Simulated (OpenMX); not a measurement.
## PtS in OpenMX: the effect of dispersion

The system is PtS.

```
CELL_PARAMETERS angstrom
3.49446 0.00000 0.00000
0.00000 3.49446 0.00000
0.00000 0.00000 6.11629
ATOMIC_POSITIONS crystal
Pt 0.00000 0.50000 0.00000
Pt 0.50000 0.00000 0.50000
S 0.00000 0.00000 0.25000
S 0.00000 0.00000 0.75000
```

The cell comes from a database or a generator and needn't be the stable form of this composition.

Alike in all runs:

```yaml
Program: OpenMX 3.8.5
Task: single point
Functional: PBE
Potentials_or_basis: OpenMX 2013 PBE set, Pt7.0-s3p2d2f1, S7.0-s2p2d1f1, grid cutoff 400 Ry
k_mesh: 7 × 7 × 5
Occupations: fermi-dirac, width 0.05 eV
Spin: no spin polarisation
```

| dispersion | pressure (GPa) |
| --- | --- |
| none | ? |
| D3 | 1.3 |
| D3(BJ) | 1.1 |
| D4 | 1.2 |

What does the run with dispersion none give?

Pressure 5.3 GPa.

Caveats: the basis of atomic orbitals isn't converged, which shifts pressures, moduli and gaps.

Wall-clock times with 4 atoms in the input: PBE+D4 single point, 3.7 min; PBE+D3(BJ) single point, 3.7 min; PBE single point, 3.8 min; PBE+D3 single point, 3.8 min. They ran on one thread of Arm Neoverse V2. This isn't a like-for-like benchmark. The hosts were shared, so the times are rough.
